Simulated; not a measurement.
Crystal: MnNi3.

```
Ni Mn
1.0
     3.59300    0.00000    0.00000
     0.00000    3.59300    0.00000
     0.00000    0.00000    3.59300
Ni Mn
3 1
Direct
  0.50000 0.50000 0.00000
  0.50000 0.00000 0.50000
  0.00000 0.50000 0.50000
  0.00000 0.00000 0.00000
```

| Property | Result |
| --- | --- |
| Program | unnamed code |
| Task | relaxation of cell and atoms |
| Functional | PBEsol |
| Potentials or basis | all-electron LAPW, scalar-relativistic |
| Basis error allowed | 0.002 eV/atom |
| k mesh | 7 × 7 × 7 |
| Occupations | fermi-dirac, width 0.05 eV |
| Spin | collinear spin, ferromagnetic start |
| Starting moments | [1.0, 1.0, 1.0, 4.0] μB |

At the start: volume 11.60 Å³/atom.

Problem. Where does the relaxation end?

Solution. Over 6 steps the energy falls by 37.0 meV/atom and the volume is 10.75 Å³/atom (-7.3 %); space group Pm-3m (No. 221, to 0.05 Å); moment 4.52 μB per cell.

Step by step:
```
step  energy change (eV)  largest force (eV/Å)  volume (Å³)
   1              0.0000                0.0000        46.38
   2             -0.1193                0.0000        44.43
   3             -0.1474                0.0000        42.77
   4             -0.1482                0.0000        43.02
   5             -0.1482                0.0000        43.00
   6             -0.1482                0.0000        43.00
```

Final structure:
```
Ni Mn
1.0
     3.50345    0.00000    0.00000
     0.00000    3.50345    0.00000
     0.00000    0.00000    3.50345
Ni Mn
3 1
Direct
  0.50000 0.50000 0.00000
  0.50000 0.00000 0.50000
  0.00000 0.50000 0.50000
  0.00000 0.00000 0.00000
```

The PBEsol cell relaxation behind this (4 atoms in its input) needed 49 s of wall time on 4 threads of Arm Neoverse V2, with a peak memory of 0.59 GiB. The command was `dft run input.yaml --threads 4 --pin off --max-ram 12288MiB --backend cpu --events-out ev --progress --plain --runs-dir out`. The host was shared with other jobs. The program was a development build.
